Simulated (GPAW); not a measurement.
# WC (Qusongite) (P-6m2) in GPAW: relaxation of cell and atoms with r2SCAN+D3(BJ)

Aim: the relaxation of cell and atoms of WC (Qusongite) with r2SCAN+D3(BJ).

Everything below comes from runs of GPAW 26.7.0. Logs are shortened: lines on timing, memory, paths and dates and some standing lists are left out, and cuts for length are marked. The log counts tension as positive stress, the text compression.

## 1. Starting point

The structure is hexagonal, space group P-6m2 (No. 187). Conventional cell: a = 2.907 Å, b = 2.907 Å, c = 2.837 Å, α = 90.00°, β = 90.00°, γ = 120.00°. Around W (site symmetry -6m2) lie 6 C at 2.20 Å. C (site symmetry -6m2) has 6 W at 2.20 Å as nearest neighbours.

## 2. Relaxation of cell and atoms, r2SCAN+D3(BJ)

File run.py:

```python
from ase.calculators.mixing import SumCalculator
from ase.filters import FrechetCellFilter
from ase.io import write
from ase.optimize import BFGS
from ase.spacegroup import crystal
from dftd3.ase import DFTD3
from gpaw import GPAW, PW

# W 1a
# C 1f
atoms = crystal(['W', 'C'],
                basis=[[0.0, 0.0, 0.0],
                       [0.6666666667, 0.3333333333, 0.5]],
                spacegroup=187, setting=1,  # P-6m2
                cellpar=[2.9065, 2.9065, 2.8366, 90.0, 90.0, 120.0],
                primitive_cell=True)

calc = GPAW(mode=PW(800),
            xc='MGGA_X_R2SCAN+MGGA_C_R2SCAN',
            kpts={'size': (7, 7, 7), 'gamma': True},
            occupations={'name': 'fermi-dirac', 'width': 0.05},
            nbands=19,
            convergence={'density': 1e-05, 'energy': 1e-05},
            maxiter=150,
            txt='gpaw.txt')
atoms.calc = SumCalculator([calc, DFTD3(method='r2scan', damping='d3bj')])
opt = BFGS(FrechetCellFilter(atoms), trajectory='relax.traj', logfile='-')
done = opt.run(fmax=0.05, steps=60)
calc.write('gs.gpw')
write('result.traj', atoms)
print('Converged:', done)
print('Cell:', atoms.cell.cellpar().round(4))
print('Volume:', round(atoms.get_volume(), 4))
print(atoms.get_scaled_positions().round(5))
```

Potentials or basis: GPAW PAW data sets (gpaw-data 1.2.1), pw.

Run with:

```
> OMP_NUM_THREADS=1 python run.py
```

gpaw.txt:

```text
__  _  _
 | _ |_)|_||  |
 |__||  | ||/\| - 26.7.0

Input parameters:
  mode=PW(ecut=800.0),
  convergence={'density': 1e-05, 'energy': 1e-05},
  kpts=MonkhorstPack(size=(7, 7, 7), gamma=True),
  maxiter=150,
  nbands=19,
  occupations=Occupations(name='fermi-dirac', width=0.05),
  xc=XC(name='MGGA_X_R2SCAN+MGGA_C_R2SCAN')

Diagonalizing LCAO Hamiltonian
Converting LCAO to pw mode

           C

       W

Atoms  # Å, Bohr magnetons
|   | symbol |        x |        y |        z |    initial magnetic moments |
|---|--------|----------|----------|----------|-----------------------------|
| 0 |      W | 0.000000 | 0.000000 | 0.000000 | ( 0.0000,  0.0000,  0.0000) |
| 1 |      C | 1.453250 | 0.839034 | 1.418300 | ( 0.0000,  0.0000,  0.0000) |

Unit cell  # Å
| periodic |         x |        y |        z |  lengths |     angles |
|----------|-----------|----------|----------|----------|------------|
|      yes |  2.906500 | 0.000000 | 0.000000 | 2.906500 |  90.000000 |
|      yes | -1.453250 | 2.517103 | 0.000000 | 2.906500 |  90.000000 |
|      yes |  0.000000 | 0.000000 | 2.836600 | 2.836600 | 120.000000 |

Number of symmetries: 12
Symmetry operations  # r_c * U_cc + t_c -> r_c
|    | kind |            matrix            |
|----|------|------------------------------|
|  0 |  σ   |  1, 1, 0,  0,-1, 0,  0, 0, 1 |
|  1 |  C2  |  1, 1, 0,  0,-1, 0,  0, 0,-1 |
|  2 |  E   |  1, 0, 0,  0, 1, 0,  0, 0, 1 |
|  3 |  σ   |  1, 0, 0,  0, 1, 0,  0, 0,-1 |
|  4 |  C3  |  0, 1, 0, -1,-1, 0,  0, 0, 1 |
|  5 |  S3  |  0, 1, 0, -1,-1, 0,  0, 0,-1 |
|  6 |  σ   |  0,-1, 0, -1, 0, 0,  0, 0, 1 |
|  7 |  C2  |  0,-1, 0, -1, 0, 0,  0, 0,-1 |
|  8 |  σ   | -1, 0, 0,  1, 1, 0,  0, 0, 1 |
|  9 |  C2  | -1, 0, 0,  1, 1, 0,  0, 0,-1 |
| 10 |  C3  | -1,-1, 0,  1, 0, 0,  0, 0, 1 |
| 11 |  S3  | -1,-1, 0,  1, 0, 0,  0, 0,-1 |

BZ-sampling:
  Number of BZ points: 343
  Number of IBZ points: 32

  Monkhorst-Pack size: [7, 7, 7]
  Monkhorst-Pack shift: [0, 0, 0]

K-points  # in reciprocal-cell coordinates
|     |                                coordinates |     weight |
|-----|--------------------------------------------|------------|
|   0 | (  0.00000000,   0.00000000,   0.00000000) | 0.00291545 |
|   1 | (  0.00000000,   0.00000000,   0.14285714) | 0.00583090 |
|   2 | (  0.00000000,   0.00000000,   0.28571429) | 0.00583090 |
|   3 | (  0.00000000,   0.00000000,   0.42857143) | 0.00583090 |
|   4 | (  0.14285714,   0.00000000,   0.00000000) | 0.01749271 |
|   5 | (  0.14285714,   0.00000000,   0.14285714) | 0.03498542 |
|   6 | (  0.14285714,   0.00000000,   0.28571429) | 0.03498542 |
|   7 | (  0.14285714,   0.00000000,   0.42857143) | 0.03498542 |
|   8 | (  0.28571429,  -0.14285714,   0.00000000) | 0.01749271 |
|   9 | (  0.28571429,  -0.14285714,   0.14285714) | 0.03498542 |
| ... |                                            |            |
|  31 | (  0.42857143,   0.42857143,   0.42857143) | 0.03498542 |

Plane wave coefficients: 1085
Cutoff: 800.0 eV
[... 135 lines left out ...]
dipole moment: (-4.715960, -9.769498, -10.558430)  # |e|*Ang

Fermi level: 14.163
Eigenvalues  # (at kpt = [0.000, 0.000, 0.000])
| band index |      eig [eV] | occ [0-2] |
|------------|---------------|-----------|
|          0 |       -61.751 |     2.000 |
|          1 |       -25.303 |     2.000 |
|          2 |       -25.184 |     2.000 |
|          3 |       -25.184 |     2.000 |
|          4 |        -1.184 |     2.000 |
|          5 |         9.537 |     2.000 |
[... 9 lines left out ...]
|         15 |        31.683 |     0.000 |
|         16 |        31.683 |     0.000 |
|        ... |               |           |
|         18 |        39.173 |     0.000 |

No gap
No difference between direct/indirect transitions

Stress tensor  # eV/Ang^3
|         x |         y |        z |
|-----------|-----------|----------|
| -0.012041 | -0.000000 | 0.000000 |
| -0.000000 | -0.012041 | 0.000000 |
|  0.000000 |  0.000000 | 0.000056 |

Forces  # eV/Ang
|        x |       y |       z |
|----------|---------|---------|
|  0.00000 | 0.00000 | 0.00000 |  # W    0
| -0.00000 | 0.00000 | 0.00000 |  # C    1

Interpolating wave functions to new cell

           C

       W

Atoms  # Å, Bohr magnetons
|   | symbol |        x |         y |         z |    initial magnetic moments |
|---|--------|----------|-----------|-----------|-----------------------------|
| 0 |      W | 0.000000 | -0.000000 | -0.000000 | ( 0.0000,  0.0000,  0.0000) |
| 1 |      C | 1.452281 |  0.838475 |  1.416053 | ( 0.0000,  0.0000,  0.0000) |

Unit cell  # Å
| periodic |         x |         y |         z |  lengths |     angles |
|----------|-----------|-----------|-----------|----------|------------|
|      yes |  2.904561 | -0.000000 | -0.000000 | 2.904561 |  90.000000 |
|      yes | -1.452281 |  2.515424 |  0.000000 | 2.904561 |  90.000000 |
|      yes | -0.000000 |  0.000000 |  2.832107 | 2.832107 | 120.000000 |

Number of symmetries: 12
Symmetry operations  # r_c * U_cc + t_c -> r_c
|    | kind |            matrix            |
|----|------|------------------------------|
|  0 |  σ   |  1, 1, 0,  0,-1, 0,  0, 0, 1 |
|  1 |  C2  |  1, 1, 0,  0,-1, 0,  0, 0,-1 |
|  2 |  E   |  1, 0, 0,  0, 1, 0,  0, 0, 1 |
|  3 |  σ   |  1, 0, 0,  0, 1, 0,  0, 0,-1 |
|  4 |  C3  |  0, 1, 0, -1,-1, 0,  0, 0, 1 |
|  5 |  S3  |  0, 1, 0, -1,-1, 0,  0, 0,-1 |
|  6 |  σ   |  0,-1, 0, -1, 0, 0,  0, 0, 1 |
|  7 |  C2  |  0,-1, 0, -1, 0, 0,  0, 0,-1 |
|  8 |  σ   | -1, 0, 0,  1, 1, 0,  0, 0, 1 |
|  9 |  C2  | -1, 0, 0,  1, 1, 0,  0, 0,-1 |
| 10 |  C3  | -1,-1, 0,  1, 0, 0,  0, 0, 1 |
| 11 |  S3  | -1,-1, 0,  1, 0, 0,  0, 0,-1 |

BZ-sampling:
  Number of BZ points: 343
  Number of IBZ points: 32

  Monkhorst-Pack size: [7, 7, 7]
  Monkhorst-Pack shift: [0, 0, 0]

K-points  # in reciprocal-cell coordinates
|     |                                coordinates |     weight |
|-----|--------------------------------------------|------------|
|   0 | (  0.00000000,   0.00000000,   0.00000000) | 0.00291545 |
|   1 | (  0.00000000,   0.00000000,   0.14285714) | 0.00583090 |
|   2 | (  0.00000000,   0.00000000,   0.28571429) | 0.00583090 |
|   3 | (  0.00000000,   0.00000000,   0.42857143) | 0.00583090 |
|   4 | (  0.14285714,   0.00000000,   0.00000000) | 0.01749271 |
|   5 | (  0.14285714,   0.00000000,   0.14285714) | 0.03498542 |
|   6 | (  0.14285714,   0.00000000,   0.28571429) | 0.03498542 |
|   7 | (  0.14285714,   0.00000000,   0.42857143) | 0.03498542 |
|   8 | (  0.28571429,  -0.14285714,   0.00000000) | 0.01749271 |
|   9 | (  0.28571429,  -0.14285714,   0.14285714) | 0.03498542 |
| ... |                                            |            |
|  31 | (  0.42857143,   0.42857143,   0.42857143) | 0.03498542 |

Plane wave coefficients: 1081
Cutoff: 800.0 eV
[... 135 lines left out ...]
dipole moment: (-15.523485, 8.962492, -10.541536)  # |e|*Ang

Fermi level: 14.214
Eigenvalues  # (at kpt = [0.000, 0.000, 0.000])
| band index |      eig [eV] | occ [0-2] |
|------------|---------------|-----------|
|          0 |       -61.694 |     2.000 |
|          1 |       -25.243 |     2.000 |
|          2 |       -25.126 |     2.000 |
|          3 |       -25.126 |     2.000 |
|          4 |        -1.157 |     2.000 |
|          5 |         9.571 |     2.000 |
[... 9 lines left out ...]
|         15 |        31.755 |     0.000 |
|         16 |        31.755 |     0.000 |
|        ... |               |           |
|         18 |        39.262 |     0.000 |

No gap
No difference between direct/indirect transitions

Stress tensor  # eV/Ang^3
|         x |         y |         z |
|-----------|-----------|-----------|
| -0.017928 | -0.000000 |  0.000000 |
| -0.000000 | -0.017928 |  0.000000 |
|  0.000000 |  0.000000 | -0.011252 |

Forces  # eV/Ang
|       x |       y |       z |
|---------|---------|---------|
| 0.00000 | 0.00000 | 0.00000 |  # W    0
| 0.00000 | 0.00000 | 0.00000 |  # C    1

Interpolating wave functions to new cell

           C

       W

Atoms  # Å, Bohr magnetons
|   | symbol |        x |         y |         z |    initial magnetic moments |
|---|--------|----------|-----------|-----------|-----------------------------|
| 0 |      W | 0.000000 | -0.000000 | -0.000000 | ( 0.0000,  0.0000,  0.0000) |
| 1 |      C | 1.451647 |  0.838109 |  1.414112 | ( 0.0000,  0.0000,  0.0000) |

Unit cell  # Å
| periodic |         x |         y |         z |  lengths |     angles |
|----------|-----------|-----------|-----------|----------|------------|
|      yes |  2.903293 | -0.000000 | -0.000000 | 2.903293 |  90.000000 |
|      yes | -1.451647 |  2.514326 |  0.000000 | 2.903293 |  90.000000 |
|      yes | -0.000000 |  0.000000 |  2.828223 | 2.828223 | 120.000000 |

Number of symmetries: 12
Symmetry operations  # r_c * U_cc + t_c -> r_c
|    | kind |            matrix            |
|----|------|------------------------------|
|  0 |  σ   |  1, 1, 0,  0,-1, 0,  0, 0, 1 |
|  1 |  C2  |  1, 1, 0,  0,-1, 0,  0, 0,-1 |
|  2 |  E   |  1, 0, 0,  0, 1, 0,  0, 0, 1 |
|  3 |  σ   |  1, 0, 0,  0, 1, 0,  0, 0,-1 |
|  4 |  C3  |  0, 1, 0, -1,-1, 0,  0, 0, 1 |
|  5 |  S3  |  0, 1, 0, -1,-1, 0,  0, 0,-1 |
|  6 |  σ   |  0,-1, 0, -1, 0, 0,  0, 0, 1 |
|  7 |  C2  |  0,-1, 0, -1, 0, 0,  0, 0,-1 |
|  8 |  σ   | -1, 0, 0,  1, 1, 0,  0, 0, 1 |
|  9 |  C2  | -1, 0, 0,  1, 1, 0,  0, 0,-1 |
| 10 |  C3  | -1,-1, 0,  1, 0, 0,  0, 0, 1 |
| 11 |  S3  | -1,-1, 0,  1, 0, 0,  0, 0,-1 |

BZ-sampling:
  Number of BZ points: 343
  Number of IBZ points: 32

  Monkhorst-Pack size: [7, 7, 7]
  Monkhorst-Pack shift: [0, 0, 0]

K-points  # in reciprocal-cell coordinates
|     |                                coordinates |     weight |
|-----|--------------------------------------------|------------|
|   0 | (  0.00000000,   0.00000000,   0.00000000) | 0.00291545 |
|   1 | (  0.00000000,   0.00000000,   0.14285714) | 0.00583090 |
|   2 | (  0.00000000,   0.00000000,   0.28571429) | 0.00583090 |
|   3 | (  0.00000000,   0.00000000,   0.42857143) | 0.00583090 |
|   4 | (  0.14285714,   0.00000000,   0.00000000) | 0.01749271 |
|   5 | (  0.14285714,   0.00000000,   0.14285714) | 0.03498542 |
|   6 | (  0.14285714,   0.00000000,   0.28571429) | 0.03498542 |
|   7 | (  0.14285714,   0.00000000,   0.42857143) | 0.03498542 |
|   8 | (  0.28571429,  -0.14285714,   0.00000000) | 0.01749271 |
|   9 | (  0.28571429,  -0.14285714,   0.14285714) | 0.03498542 |
| ... |                                            |            |
|  31 | (  0.42857143,   0.42857143,   0.42857143) | 0.03498542 |

Plane wave coefficients: 1081
Cutoff: 800.0 eV
[... 138 lines left out ...]
dipole moment: (-15.516408, 8.958406, -10.526890)  # |e|*Ang

Fermi level: 14.254
Eigenvalues  # (at kpt = [0.000, 0.000, 0.000])
| band index |      eig [eV] | occ [0-2] |
|------------|---------------|-----------|
|          0 |       -61.649 |     2.000 |
|          1 |       -25.196 |     2.000 |
|          2 |       -25.082 |     2.000 |
|          3 |       -25.082 |     2.000 |
|          4 |        -1.136 |     2.000 |
|          5 |         9.597 |     2.000 |
[... 9 lines left out ...]
|         15 |        31.808 |     0.000 |
|         16 |        31.808 |     0.000 |
|        ... |               |           |
|         18 |        39.334 |     0.000 |

No gap
No difference between direct/indirect transitions

Stress tensor  # eV/Ang^3
|         x |         y |         z |
|-----------|-----------|-----------|
| -0.022227 | -0.000000 |  0.000000 |
| -0.000000 | -0.022227 |  0.000000 |
|  0.000000 |  0.000000 | -0.020822 |

Forces  # eV/Ang
|       x |        y |       z |
|---------|----------|---------|
| 0.00000 | -0.00000 | 0.00000 |  # W    0
| 0.00000 | -0.00000 | 0.00000 |  # C    1

# Writing to gs.gpw (mode='')
```

Wall time 45 s (1 thread of Intel Xeon 6975P-C (Granite Rapids), shared host); peak memory 0.56 GiB.

Results:

```yaml
Free_energy: -36.1008 eV
Relaxed_volume: 10.32 Å³/atom
Relaxed_cell: a = 2.903 Å, b = 2.903 Å, c = 2.828 Å, α = 90.00°, β = 90.00°, γ = 120.00°
Space_group_after_relaxing_to_0.05_Å: P-6m2 (No. 187)
Energy_gained_by_relaxing: 0.3 meV/atom
Ionic_steps: 3
Pressure_after_relaxing: 0.1 GPa
Band_gap_on_the_k_mesh: none (metal or under the smearing width)
Dispersion_energy_per_atom: -0.219 eV
```

The path:
| step | energy change (eV) | largest force (eV/Å) | pressure (GPa) | volume (Å³) |
| --- | --- | --- | --- | --- |
| 1 | 0.0000 | 0.0000 | -2.10 | 20.75 |
| 2 | -0.0006 | 0.0000 | -0.89 | 20.69 |
| 3 | -0.0007 | 0.0000 | 0.06 | 20.65 |

Final structure:
```
W C
1.0
     2.90329    0.00000    0.00000
    -1.45165    2.51433    0.00000
     0.00000    0.00000    2.82822
W C
1 1
Direct
  0.00000 0.00000 0.00000
  0.66667 0.33333 0.50000
```

Levels at points of the mesh, in eV from the Fermi level:
| k point | band 5 | band 6 | band 7 | band 8 | band 9 | band 10 | band 11 | band 12 | band 13 | band 14 |
| --- | --- | --- | --- | --- | --- | --- | --- | --- | --- | --- |
| (0.00, 0.00, 0.00) | -15.39 | -4.66 | -3.66 | -3.66 | -0.03 | 3.30 | 3.30 | 5.87 | 5.87 | 6.75 |

Caveat: the real-space grid changes only in steps as the cell moves; the PAW data sets were made with another functional, which shifts forces and pressure a little; pairwise dispersion overbinds metals, which lowers pressure and volume.
